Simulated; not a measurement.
**Zn on a Cd site in CdTe**

Level of theory: PBEsol, no spin polarisation, scalar-relativistic; plane waves to 420 eV (PAW set soft_2), k-mesh 2×2×2 shifted by half a step.

The relaxed host crystal (Kohn–Sham gap 0.65 eV):

```
Cd Te
1.0
     0.00000    3.24554    3.24554
     3.24554    0.00000    3.24554
     3.24554    3.24554    0.00000
Cd Te
1 1
Cartesian
  0.0000 0.0000 0.0000
  1.6228 1.6228 1.6228
```

Supercell of 32 atoms, rows of the matrix [[1,-3,1],[-3,1,1],[1,1,-3]] times the cell vectors; Zn on a Cd site at (0.000, 0.000, 0.000) in fractions of the cell above. Atoms are relaxed at the host's cell.

Distances from the Zn atom (Å), by shell of the perfect crystal:

| shell | perfect crystal | relaxed, charge 0 |
| --- | --- | --- |
| 4 Te | 2.81 | 2.67 |

```json
{"charge": "0", "gap of the cell on the mesh (eV)": "2.23", "carriers": "none in the bands"}
```

On this mesh the host's own supercell has a gap of 2.28 eV.

Formation energy of the neutral defect: 0.04 eV, taking atoms from and to the elements' standard states (no corrections for gases), so it belongs to those chemical potentials alone.

Caveats: semilocal functionals make gaps too small, which shifts levels too; small supercell, so energies and levels can be off by tenths of an eV; the atoms kept the symmetry of the start, so a distorted state could lie lower.

Zinc draws its four Te neighbours inward, from 2.81 to 2.67 Å, as expected from its smaller covalent radius. The surrounding CdTe lattice resists full contraction, so the final bond length reflects a compromise between the preferred Zn–Te distance and elastic strain. Zn and Cd are isovalent, each supplying two valence electrons to the bonding framework, which explains why the neutral substitution leaves no carriers in the bands.

The small formation energy of 0.04 eV suggests that the energy gained by forming Zn–Te bonds nearly offsets the cost of replacing Cd and straining the host. It does not establish solubility, which also depends on competition with ZnTe.

The slight drop in the sampled gap, from 2.28 to 2.23 eV, should not be read as alloy narrowing: CdTe has its direct gap at the zone centre, which the shifted mesh misses. The result therefore does not contradict the well-known widening of the fundamental gap as CdTe is alloyed towards ZnTe.

Cost: 4 of the runs behind this (inputs of 2 to 32 atoms) took 2.3 to 84 s of wall time each, on 8 threads of Arm Neoverse V2. Of these: PBEsol cell relaxation (2 atoms), 4.3 s; PBEsol single point (32 atoms), 25 s; PBEsol relaxation (32 atoms), 84 s. Launch command: `dft run input.yaml --threads 8 --pin off --max-ram 16384MiB --backend cpu --events-out ev --progress --plain --runs-dir out`. The times give a sense of scale, and aren't a controlled comparison. The machines were shared with other jobs. The program was a development build.
